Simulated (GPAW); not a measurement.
TiS2:

```
Ti S
1.0
     3.41200    0.00000    0.00000
    -1.70600    2.95488    0.00000
     0.00000    0.00000    5.69500
Ti S
1 2
Direct
  0.00000 0.00000 0.00000
  0.66667 0.33333 0.75000
  0.33333 0.66667 0.25000
```

```yaml
Program: GPAW 26.7.0
Task: relaxation of cell and atoms
Functional: RPBE
Dispersion: D4
Potentials_or_basis: the program's PAW data sets (release 1.2.1) made for this functional
Cutoff: 600 eV
Basis: pw
k_mesh: 9 × 9 × 5
Occupations: fermi-dirac, width 0.05 eV
Spin: no spin polarisation
```

At the start: pressure -3.0 GPa; volume 19.14 Å³/atom.

How do energy, volume and symmetry change on relaxing?

Over 34 steps the energy falls by 9.3 meV/atom and the volume is 17.70 Å³/atom (-7.5 %); space group P-3m1 (No. 164, to 0.05 Å).

Step by step:
| step | energy change (eV) | largest force (eV/Å) | pressure (GPa) | volume (Å³) |
| --- | --- | --- | --- | --- |
| 1 | 0.0000 | 0.0694 | -3.01 | 57.42 |
| 2 | -0.0033 | 0.0216 | -2.64 | 57.21 |
| 3 | -0.0080 | 0.0639 | -1.95 | 56.83 |
| 4 | -0.0118 | 0.1650 | -1.08 | 56.32 |
| 5 | -0.0139 | 0.2471 | -0.24 | 55.76 |
| 6 | -0.0156 | 0.2766 | 0.32 | 55.23 |
| 7 | -0.0182 | 0.2412 | 0.51 | 54.79 |
| 8 | -0.0209 | 0.1483 | 0.33 | 54.45 |
| 9 | -0.0224 | 0.0074 | -0.13 | 54.16 |
| 10 | -0.0217 | 0.1195 | -0.55 | 53.85 |
| 11 | -0.0220 | 0.1093 | -0.50 | 53.84 |
| 12 | -0.0225 | 0.0899 | -0.40 | 53.81 |
| 13 | -0.0231 | 0.0626 | -0.26 | 53.78 |
| 14 | -0.0237 | 0.0301 | -0.10 | 53.75 |
| 15 | -0.0242 | 0.0044 | 0.07 | 53.71 |
| 16 | -0.0247 | 0.0366 | 0.21 | 53.68 |
| 17 | -0.0252 | 0.0622 | 0.30 | 53.66 |
| 18 | -0.0257 | 0.0796 | 0.33 | 53.66 |
| 19 | -0.0262 | 0.0846 | 0.28 | 53.68 |
| 20 | -0.0270 | 0.0742 | 0.13 | 53.71 |
| 21 | -0.0278 | 0.0487 | -0.12 | 53.75 |
| 22 | -0.0284 | 0.0147 | -0.39 | 53.78 |
| 23 | -0.0284 | 0.0109 | -0.58 | 53.76 |
| 24 | -0.0285 | 0.0161 | -0.58 | 53.65 |
| 25 | -0.0284 | 0.0022 | -0.37 | 53.45 |
| 26 | -0.0279 | 0.0325 | 0.00 | 53.17 |
| 27 | -0.0279 | 0.0299 | -0.01 | 53.17 |
| 28 | -0.0279 | 0.0248 | -0.03 | 53.17 |
| 29 | -0.0280 | 0.0180 | -0.06 | 53.17 |
| 30 | -0.0280 | 0.0101 | -0.08 | 53.17 |
| 31 | -0.0281 | 0.0022 | -0.10 | 53.16 |
| 32 | -0.0281 | 0.0047 | -0.11 | 53.15 |
| 33 | -0.0282 | 0.0093 | -0.10 | 53.13 |
| 34 | -0.0280 | 0.0114 | -0.08 | 53.11 |

Final structure:
```
CELL_PARAMETERS angstrom
3.35863 -0.00004 0.00000
-1.67936 2.90864 0.00000
0.00000 0.00000 5.43620
ATOMIC_POSITIONS crystal
Ti 0.00000 0.00000 0.00000
S 0.66667 0.33333 0.73689
S 0.33333 0.66667 0.26311
```

Caveat: the real-space grid changes only in steps as the cell moves; pairwise dispersion overbinds metals, which lowers pressure and volume.

The RPBE+D4 cell relaxation behind this (3 atoms in its input) took 35 min of wall time on one thread of Arm Neoverse V1. The host was shared, so the time is rough.
